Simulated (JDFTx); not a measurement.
Crystal: MgSe.

```xyz
2
Lattice="0.0000 2.7255 2.7255 2.7255 0.0000 2.7255 2.7255 2.7255 0.0000" Properties=species:S:1:pos:R:3 pbc="T T T"
Se    2.7255    2.7255    2.7255
Mg    0.0000    0.0000    0.0000
```

Below is the output of JDFTx 1.7.0 (patched build) for this cell. Logs are shortened: lines on timing, memory, paths and dates and some standing lists are left out, and cuts for length are marked.

```text
*************** JDFTx 1.7.0 (patched build) ***************

[... 5 lines left out ...]
Found 48 point-group symmetries of the bravais lattice
Found 48 space-group symmetries with basis
Applied RMS atom displacement 2.62623e-16 bohrs to make symmetries exact.

---------- Initializing the Grid ----------
R =
[            0      5.15045      5.15045  ]
[      5.15045            0      5.15045  ]
[      5.15045      5.15045            0  ]
unit cell volume = 273.253
G =
[  -0.609965   0.609965   0.609965  ]
[   0.609965  -0.609965   0.609965  ]
[   0.609965   0.609965  -0.609965  ]
Minimum fftbox size, Smin = [  60  60  60  ]
Chosen fftbox size, S = [  60  60  60  ]

---------- Initializing tighter grid for wavefunction operations ----------
R =
[            0      5.15045      5.15045  ]
[      5.15045            0      5.15045  ]
[      5.15045      5.15045            0  ]
unit cell volume = 273.253
G =
[  -0.609965   0.609965   0.609965  ]
[   0.609965  -0.609965   0.609965  ]
[   0.609965   0.609965  -0.609965  ]
Minimum fftbox size, Smin = [  44  44  44  ]
Chosen fftbox size, S = [  48  48  48  ]

---------- Exchange Correlation functional ----------
Initalized Slater LDA exchange.
Initalized Perdew-Wang LDA correlation.

---------- Setting up pseudopotentials ----------
Width of ionic core gaussian charges (only for fluid interactions / plotting) set to 0

Reading pseudopotential file 'pseudo/Se.upf':
  'Se' pseudopotential, 'PBE' functional
  WARNING: this pseudopotential is for another kind of functional than that of the calculation, 'lda-PW'.
  Generated using ONCVPSP code by D. R. Hamann
  6 valence electrons, 0 orbitals, 6 projectors, 602 radial grid points, with lMax = 2
  Core radius for overlap checks: 2.56 bohrs.

Reading pseudopotential file 'pseudo/Mg.upf':
  'Mg' pseudopotential, 'PBE' functional
[... 35 lines left out ...]
	FillingsUpdate:  mu: +0.148072850  nElectrons: 16.000000
SCF: Cycle:  2   F: -63.230536144179901   dF: -3.079e+00   |Residual|: 1.120e+00   |deigs|: 8.042e-01
	FillingsUpdate:  mu: +0.229516881  nElectrons: 16.000000
SCF: Cycle:  3   F: -63.633236191787532   dF: -4.027e-01   |Residual|: 2.847e-01   |deigs|: 3.476e-01
	FillingsUpdate:  mu: +0.271980712  nElectrons: 16.000000
SCF: Cycle:  4   F: -63.659941458620203   dF: -2.671e-02   |Residual|: 3.354e-01   |deigs|: 2.424e-01
	FillingsUpdate:  mu: +0.264215609  nElectrons: 16.000000
SCF: Cycle:  5   F: -63.660533295813856   dF: -5.918e-04   |Residual|: 1.447e-01   |deigs|: 1.964e-02
	FillingsUpdate:  mu: +0.269365950  nElectrons: 16.000000
SCF: Cycle:  6   F: -63.676318189343732   dF: -1.578e-02   |Residual|: 9.978e-02   |deigs|: 7.622e-02
	FillingsUpdate:  mu: +0.267166041  nElectrons: 16.000000
SCF: Cycle:  7   F: -63.676674709551065   dF: -3.565e-04   |Residual|: 4.522e-02   |deigs|: 1.071e-02
	FillingsUpdate:  mu: +0.269791026  nElectrons: 16.000000
SCF: Cycle:  8   F: -63.677121676160610   dF: -4.470e-04   |Residual|: 2.573e-02   |deigs|: 6.206e-03
	FillingsUpdate:  mu: +0.269342567  nElectrons: 16.000000
SCF: Cycle:  9   F: -63.677204606789033   dF: -8.293e-05   |Residual|: 4.443e-03   |deigs|: 2.690e-03
	FillingsUpdate:  mu: +0.269387237  nElectrons: 16.000000
SCF: Cycle: 10   F: -63.677206156229538   dF: -1.549e-06   |Residual|: 2.648e-03   |deigs|: 1.069e-03
	FillingsUpdate:  mu: +0.269283035  nElectrons: 16.000000
SCF: Cycle: 11   F: -63.677207542537253   dF: -1.386e-06   |Residual|: 2.655e-04   |deigs|: 2.635e-04
	FillingsUpdate:  mu: +0.269293255  nElectrons: 16.000000
SCF: Cycle: 12   F: -63.677207579486286   dF: -3.695e-08   |Residual|: 1.279e-04   |deigs|: 7.169e-05
	FillingsUpdate:  mu: +0.269300047  nElectrons: 16.000000
SCF: Cycle: 13   F: -63.677207584204055   dF: -4.718e-09   |Residual|: 3.264e-05   |deigs|: 5.808e-05
	FillingsUpdate:  mu: +0.269299817  nElectrons: 16.000000
SCF: Cycle: 14   F: -63.677207584618550   dF: -4.145e-10   |Residual|: 3.114e-05   |deigs|: 4.813e-05
	FillingsUpdate:  mu: +0.269299728  nElectrons: 16.000000
SCF: Cycle: 15   F: -63.677207584682435   dF: -6.388e-11   |Residual|: 2.148e-05   |deigs|: 5.185e-05
SCF: Converged (|Delta E|<1.000000e-09 for 2 iters).

Setting wave functions to eigenvectors of Hamiltonian
Converging empty states (this may take a while): |deigs|: 1.405e-03

# Stress tensor in Cartesian coordinates [Eh/a0^3]:
[  2.54711e-05            0            0  ]
[            0  2.54711e-05            0  ]
[            0            0  2.54711e-05  ]

# Ionic positions in cartesian coordinates:
ion Se   5.150448552699999   5.150448552699999   5.150448552699999 1
ion Mg  -0.000000000000000  -0.000000000000000  -0.000000000000000 1

# Forces in Cartesian coordinates:
force Se   0.000000000000000   0.000000000000000   0.000000000000000 1
force Mg   0.000000000000000   0.000000000000000  -0.000000000000000 1

# Energy components:
   Eewald =      -36.6137619152486451
       EH =       17.6276781278031365
     Eloc =      -56.8517061394714105
      Enl =       -6.7535997801959473
      Exc =       -8.8595245865842553
       KE =       27.7737067121411378
-------------------------------------
     Etot =      -63.6772075815559759
       TS =        0.0000000031264614
-------------------------------------
        F =      -63.6772075846824350

IonicMinimize: Iter:   0  F: -63.677207584682435  |grad|_K:        nan
IonicMinimize: None of the convergence criteria satisfied after 0 iterations.

Dumping 'run.eigStats' ...
	eMin: -2.515011 at state 3 ( [ +0.000000 +0.250000 +0.250000 ] spin 0 )
	HOMO: +0.242932 at state 0 ( [ +0.000000 +0.000000 +0.000000 ] spin 0 )
	mu  : +0.269300
	LUMO: +0.295654 at state 6 ( [ +0.000000 +0.500000 +0.500000 ] spin 0 )
	eMax: +0.744459 at state 2 ( [ +0.000000 +0.000000 +0.500000 ] spin 0 )
	HOMO-LUMO gap: +0.052722
	Optical gap  : +0.084247 at state 0 ( [ +0.000000 +0.000000 +0.000000 ] spin 0 )
Done!
[note: mu as printed may lie anywhere between the filled and the empty levels]
```

Task: What input gives this log?

Result: Single point with LDA, no spin polarisation. The files as run (others can give the same):

MgSe.in
```
lattice \
    0.0000000000     5.1504485527     5.1504485527 \
    5.1504485527     0.0000000000     5.1504485527 \
    5.1504485527     5.1504485527     0.0000000000
coords-type Cartesian
ion Se     5.1504485527     5.1504485527     5.1504485527 1
ion Mg     0.0000000000     0.0000000000     0.0000000000 1

ion-species pseudo/Se.upf
ion-species pseudo/Mg.upf
elec-cutoff 40 320
elec-ex-corr lda-PW
kpoint-folding 4 4 4
elec-smearing Fermi 0.0018374661
elec-n-bands 14
electronic-SCF nIterations 100 energyDiffThreshold 1e-09
electronic-minimize nIterations 30 energyDiffThreshold 1e-7
converge-empty-states yes
forces-output-coords Cartesian

dump-name run.$VAR
dump End Ecomponents EigStats BandEigs Kpoints Forces Stress ElecDensity
```

Potentials or basis: SG15-PBE-1.2 with smoothed tails.
Run with:
```console
$ jdftx -c 1 -i MgSe.in -o MgSe.out
```

Caveat: the k mesh is coarse (spacing up to 0.50 Å⁻¹), so the values aren't converged.

The LDA single point behind this (2 atoms in its input) took 29 s of wall time on one thread of Arm Neoverse V2. The host was shared with other jobs.
